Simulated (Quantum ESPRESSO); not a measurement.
Here is a Quantum ESPRESSO 7.5 calculation.

The input pw.in:

```
&CONTROL
  calculation = 'scf'
  prefix = 'pwscf'
  outdir = './tmp'
  pseudo_dir = './pseudo'
  tprnfor = .true.
  tstress = .true.
  disk_io = 'low'
/
&SYSTEM
  ibrav = 0
  nat = 2
  ntyp = 2
  ecutwfc = 45
  ecutrho = 360
  nbnd = 15
  occupations = 'smearing'
  smearing = 'fd'
  degauss = 0.00367493
/
&ELECTRONS
  conv_thr = 4d-10
  electron_maxstep = 120
  mixing_beta = 0.5
/
ATOMIC_SPECIES
Y     88.9058 y_lda_v1.4.uspp.F.UPF
S     32.0600 s_lda_v1.4.uspp.F.UPF
CELL_PARAMETERS angstrom
   0.0000000000    2.7436500000    2.7436500000
   2.7436500000    0.0000000000    2.7436500000
   2.7436500000    2.7436500000    0.0000000000
ATOMIC_POSITIONS crystal
Y      0.5000000000    0.5000000000    0.5000000000
S      0.0000000000    0.0000000000    0.0000000000
K_POINTS automatic
8 8 8 0 0 0
```

The input bands.in:

```
&CONTROL
  calculation = 'bands'
  prefix = 'pwscf'
  outdir = './tmp'
  pseudo_dir = './pseudo'
  disk_io = 'low'
  verbosity = 'high'
/
&SYSTEM
  ibrav = 0
  nat = 2
  ntyp = 2
  ecutwfc = 45
  ecutrho = 360
  nbnd = 15
  occupations = 'smearing'
  smearing = 'fd'
  degauss = 0.00367493
/
&ELECTRONS
  conv_thr = 1d-08
  electron_maxstep = 120
  mixing_beta = 0.5
  diago_full_acc = .true.
  startingwfc = 'random'
/
ATOMIC_SPECIES
Y     88.9058 y_lda_v1.4.uspp.F.UPF
S     32.0600 s_lda_v1.4.uspp.F.UPF
CELL_PARAMETERS angstrom
   0.0000000000    2.7436500000    2.7436500000
   2.7436500000    0.0000000000    2.7436500000
   2.7436500000    2.7436500000    0.0000000000
ATOMIC_POSITIONS crystal
Y      0.5000000000    0.5000000000    0.5000000000
S      0.0000000000    0.0000000000    0.0000000000
K_POINTS crystal
60
 0.0000000000  0.0000000000  0.0000000000 1
 0.0625000000  0.0000000000  0.0625000000 1
 0.1250000000  0.0000000000  0.1250000000 1
 0.1875000000  0.0000000000  0.1875000000 1
 0.2500000000  0.0000000000  0.2500000000 1
 0.3125000000  0.0000000000  0.3125000000 1
 0.3750000000  0.0000000000  0.3750000000 1
 0.4375000000  0.0000000000  0.4375000000 1
 0.5000000000  0.0000000000  0.5000000000 1
 0.5000000000  0.0625000000  0.5625000000 1
 0.5000000000  0.1250000000  0.6250000000 1
 0.5000000000  0.1875000000  0.6875000000 1
 0.5000000000  0.2500000000  0.7500000000 1
 0.4375000000  0.3125000000  0.7500000000 1
 0.3750000000  0.3750000000  0.7500000000 1
 0.3375000000  0.3375000000  0.6750000000 1
 0.3000000000  0.3000000000  0.6000000000 1
 0.2625000000  0.2625000000  0.5250000000 1
 0.2250000000  0.2250000000  0.4500000000 1
 0.1875000000  0.1875000000  0.3750000000 1
 0.1500000000  0.1500000000  0.3000000000 1
 0.1125000000  0.1125000000  0.2250000000 1
 0.0750000000  0.0750000000  0.1500000000 1
 0.0375000000  0.0375000000  0.0750000000 1
 0.0000000000  0.0000000000  0.0000000000 1
 0.0625000000  0.0625000000  0.0625000000 1
 0.1250000000  0.1250000000  0.1250000000 1
 0.1875000000  0.1875000000  0.1875000000 1
 0.2500000000  0.2500000000  0.2500000000 1
 0.3125000000  0.3125000000  0.3125000000 1
 0.3750000000  0.3750000000  0.3750000000 1
 0.4375000000  0.4375000000  0.4375000000 1
 0.5000000000  0.5000000000  0.5000000000 1
 0.5250000000  0.4500000000  0.5250000000 1
 0.5500000000  0.4000000000  0.5500000000 1
 0.5750000000  0.3500000000  0.5750000000 1
 0.6000000000  0.3000000000  0.6000000000 1
 0.6250000000  0.2500000000  0.6250000000 1
 0.5833333333  0.2500000000  0.6666666667 1
 0.5416666667  0.2500000000  0.7083333333 1
 0.5000000000  0.2500000000  0.7500000000 1
 0.5000000000  0.2857142857  0.7142857143 1
 0.5000000000  0.3214285714  0.6785714286 1
 0.5000000000  0.3571428571  0.6428571429 1
 0.5000000000  0.3928571429  0.6071428571 1
 0.5000000000  0.4285714286  0.5714285714 1
 0.5000000000  0.4642857143  0.5357142857 1
 0.5000000000  0.5000000000  0.5000000000 1
 0.4821428571  0.4821428571  0.5357142857 1
 0.4642857143  0.4642857143  0.5714285714 1
 0.4464285714  0.4464285714  0.6071428571 1
 0.4285714286  0.4285714286  0.6428571429 1
 0.4107142857  0.4107142857  0.6785714286 1
 0.3928571429  0.3928571429  0.7142857143 1
 0.3750000000  0.3750000000  0.7500000000 1
 0.6250000000  0.2500000000  0.6250000000 1
 0.5937500000  0.1875000000  0.5937500000 1
 0.5625000000  0.1250000000  0.5625000000 1
 0.5312500000  0.0625000000  0.5312500000 1
 0.5000000000  0.0000000000  0.5000000000 1
```

Potentials or basis: GBRV 1.5 LDA.

The run is started by

```console
$ OMP_NUM_THREADS=1 mpirun -n 2 pw.x -nk 2 -in pw.in > pw.out
$ OMP_NUM_THREADS=1 mpirun -n 2 pw.x -nk 2 -in bands.in > bands.out
```

**Question.** What does it give for the band gap on the k mesh?

**Answer.** None (metal or under the smearing width).

**Question.** Estimate the pressure.

**Answer.** -3.9 GPa.

Levels at the corners of the path, in eV from the Fermi level:
| point | band 4 | band 5 | band 6 | band 7 | band 8 | band 9 | band 10 | band 11 | band 12 | band 13 |
| --- | --- | --- | --- | --- | --- | --- | --- | --- | --- | --- |
| Γ | -23.18 | -15.01 | -3.35 | -3.35 | -3.35 | -0.20 | -0.20 | -0.20 | 0.64 | 0.64 |
| X | -23.31 | -14.38 | -5.46 | -4.05 | -4.05 | -2.35 | 1.89 | 3.14 | 3.81 | 3.81 |
| W | -23.34 | -14.10 | -5.42 | -5.15 | -5.15 | 0.85 | 0.85 | 2.76 | 3.41 | 3.83 |
| K | -23.28 | -14.12 | -5.55 | -5.34 | -4.67 | -0.59 | 2.97 | 3.11 | 3.39 | 3.63 |
| Γ | -23.18 | -15.01 | -3.35 | -3.35 | -3.35 | -0.20 | -0.20 | -0.20 | 0.64 | 0.64 |
| L | -23.22 | -13.69 | -7.09 | -5.22 | -5.22 | 2.05 | 2.70 | 2.78 | 2.78 | 5.90 |
| U | -23.28 | -14.12 | -5.55 | -5.34 | -4.67 | -0.59 | 2.97 | 3.11 | 3.39 | 3.63 |
| W | -23.34 | -14.10 | -5.42 | -5.15 | -5.15 | 0.85 | 0.85 | 2.76 | 3.41 | 3.83 |
| L | -23.22 | -13.69 | -7.09 | -5.22 | -5.22 | 2.05 | 2.70 | 2.78 | 2.78 | 5.90 |
| K | -23.28 | -14.12 | -5.55 | -5.34 | -4.67 | -0.59 | 2.97 | 3.11 | 3.39 | 3.63 |
| U | -23.28 | -14.12 | -5.55 | -5.34 | -4.67 | -0.59 | 2.97 | 3.11 | 3.39 | 3.63 |
| X | -23.31 | -14.38 | -5.46 | -4.05 | -4.05 | -2.35 | 1.89 | 3.14 | 3.81 | 3.81 |

Caveat: some levels on the path didn't converge.

The LDA band structure behind this (2 atoms in its input) needed 19 s on 2 MPI ranks of Arm Neoverse V2. The host was shared with other jobs.
